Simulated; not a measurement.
CoH:

```
CELL_PARAMETERS angstrom
0.00000 1.84296 1.84296
1.84296 0.00000 1.84296
1.84296 1.84296 0.00000
ATOMIC_POSITIONS crystal
Co 0.00000 0.00000 0.00000
H 0.50000 0.50000 0.50000
```

The cell comes from a database or a generator and needn't be the stable form of this composition.

Base run:

- Program: an electronic-structure code
- Functional: PBE
- Potentials or basis: built-in PAW
- Cutoff: 420 eV (not typed: the program's choice for these potentials)
- k mesh: 10 × 10 × 10
- Occupations: fermi-dirac, width 0.05 eV
- Spin: collinear spin, ferromagnetic start
- Starting moments: [2.0, 0.0] μB
- Fixed moment: 2 μB

Its results: pressure 18.2 GPa; site moments Co +1.83; H +0.03 μB.

Task: The run is repeated on the same cell with these changes: fixed moment from 2 μB to 4 μB; moments at the start from [2.0, 0.0] to [4.0, 0.0]. What comes out?

Result: Pressure 105.6 GPa; site moments Co +2.92; H +0.30 μB.

Caveats: the total moment is fixed, so each spin has its own Fermi level; the thresholds are loose for stress; the pressure on the cell as given is tens of GPa (some runs).

Cost: of two timed runs behind this (PBE single point; inputs of 2 atoms), the shorter took 0.8 s of wall time and the longer 0.9 s, on 2 threads of Arm Neoverse V2. The hosts were shared, so the times are rough. The program was a development build.
